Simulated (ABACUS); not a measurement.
**YHg under changes of volume**

One of the cells (24.918 Å³/atom); the others are scaled copies at fixed shape and fractional positions:

```xyz
2
Lattice="3.6800 0.0000 0.0000 0.0000 3.6800 0.0000 0.0000 0.0000 3.6800" Properties=species:S:1:pos:R:3 pbc="T T T"
Hg    0.0000    0.0000    0.0000
Y     1.8400    1.8400    1.8400
```

```yaml
Program: ABACUS 3.10.1
Functional: PBE
Potentials_or_basis: PseudoDojo NC SR 0.4.1 PBE standard
Cutoff: 993 eV
Density_cutoff: 3973 eV
Basis: plane waves
k_mesh: 7 × 7 × 7
Occupations: fermi-dirac, width 0.05 eV
Spin: no spin polarisation
```

```csv
volume (Å³/atom),energy over the lowest point (meV/atom),pressure (GPa)
23.423,?,?
23.921,34.18,6.1
24.420,18.05,4.3
24.918,7.34,2.6
25.416,1.49,1.2
25.915,0.00,-0.2
26.413,2.44,-1.3
```

Problem. What does the run at 23.423 Å³/atom give?

Solution. Energy over the lowest point 56.36 meV/atom; pressure 8.2 GPa.

Worked out: A Birch-Murnaghan fit of order 3 (a polynomial in V^(-2/3)) to the other rows has its minimum at 25.85 Å³/atom with B0 = V·E''(V) = 66 GPa and B' = 4.5. It gives 56.29 meV/atom at 23.423 Å³/atom, against the run's 56.36, and -dE/dV = 8.2 GPa, against 8.2.

Energies are extrapolated to zero smearing.

Timing: 7 timed runs behind this (PBE equation of state; inputs of 2 atoms) took 4.4 to 5.3 s of wall time each (median 5 s), on 4 MPI ranks of Intel Xeon 6975P-C (Granite Rapids). Launch command: `OMP_NUM_THREADS=1 mpirun -np 4 abacus > log`. The hosts were shared with other jobs.
